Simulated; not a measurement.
PbO (Litharge):

```
CELL_PARAMETERS angstrom
3.99000 0.00000 0.00000
0.00000 3.99000 0.00000
0.00000 0.00000 5.01000
ATOMIC_POSITIONS crystal
Pb 0.50000 0.00000 0.76000
Pb 0.00000 0.50000 0.24000
O 0.50000 0.50000 0.00000
O 0.00000 0.00000 0.00000
```

Program: an electronic-structure code. Alike in all runs: task single point; potentials or basis built-in PAW; no spin polarisation; cell as given; k mesh 4 × 4 × 3; cutoff (eV) 500; smearing fermi-dirac 0.05 eV.

Q: Order these runs on this cell by their band gap on the k mesh, lowest first.
A. level r2SCAN0 form with a typed share of exact exchange; share of exact exchange 0
B. level r2SCAN0 form with a typed share of exact exchange; share of exact exchange 0.1
C. level r2SCAN0 form with a typed share of exact exchange; share of exact exchange 0.5
D. level r2SCAN0; share of exact exchange 0.25
E. level r2SCAN0 form with a typed share of exact exchange; share of exact exchange 0.35

A: A (1.46 eV), B (1.95 eV), D (2.71 eV), E (3.23 eV), C (4.01 eV).

Caveats: odd divisions of the mesh miss points on the zone boundary, where band edges often lie, so the gap on the mesh can be too wide; spin-orbit coupling is left out, which as a rule narrows the gap of such compounds by several tenths of an eV; forces of over 1 eV/Å show positions far from the minimum, so gaps and moduli don't describe the material at rest (some runs).

A k mesh can miss the band edges.

Cost: 5 timed runs behind this (inputs of 4 atoms) took 4.5 to 69 s of wall time each (median 57 s), on 2 threads of AMD EPYC 7R43 (Zen 3). For example: r2SCAN0 single point, 53 s. Launch command: `dft run input.yaml --threads 2 --pin off --max-ram 5632MiB --backend cpu --events-out ev --progress --plain --runs-dir out`. The hosts were shared with other jobs. The program was a development build.
